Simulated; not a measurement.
Write the native input for the program that does the following.

```
Task                : single point
Functional          : PBE
Potentials or basis : built-in PAW
Cutoff              : 420 eV (not typed: the program's choice for these potentials)
k mesh              : 8 × 8 × 8
Occupations         : gaussian, width 0.015 eV
Spin                : no spin polarisation
```

HgS:

```xyz
2
Lattice="0.0000 2.9259 2.9259 2.9259 0.0000 2.9259 2.9259 2.9259 0.0000" Properties=species:S:1:pos:R:3 pbc="T T T"
Hg    0.0000    0.0000    0.0000
S     4.3888    4.3888    4.3888
```

Measurements of this composition are mostly on another form, of space group No. 152.

One way to write it, as run:

input.yaml

```yaml
crystal:
  lattice:
    - [0.0, 2.92585, 2.92585]
    - [2.92585, 0.0, 2.92585]
    - [2.92585, 2.92585, 0.0]
  atoms:
    - { symbol: Hg, position: [0.0, 0.0, 0.0] }
    - { symbol: S, position: [0.75, 0.75, 0.75] }
hamiltonian:
  xc: pbe
  pseudopotentials: { kind: paw }
kpoints:
  mp_grid: { grid: [8, 8, 8] }
scf:
  occupations: { method: gaussian, width: 0.015 }
output:
  forces: true
  stress: true
  eigenvalues: true
  write_density: true
  write_potential: true
  elf: true
  volumetric_format: npy
```

Potentials or basis: built-in PAW.

Launch:

```console
$ dft run input.yaml --threads 2 --pin off --max-ram 5632MiB --backend cpu --events-out ev --progress --plain --runs-dir out
```

Results of the run:

```json
{"Pressure": "4.3 GPa", "Band gap on the k mesh": "none (metal or under the smearing width)"}
```

It took 2.5 s on 2 threads of Intel(R) Xeon(R) Processor @ 2.50GHz (Skylake/Cascade Lake), on a shared host, peak memory 0.35 GiB.
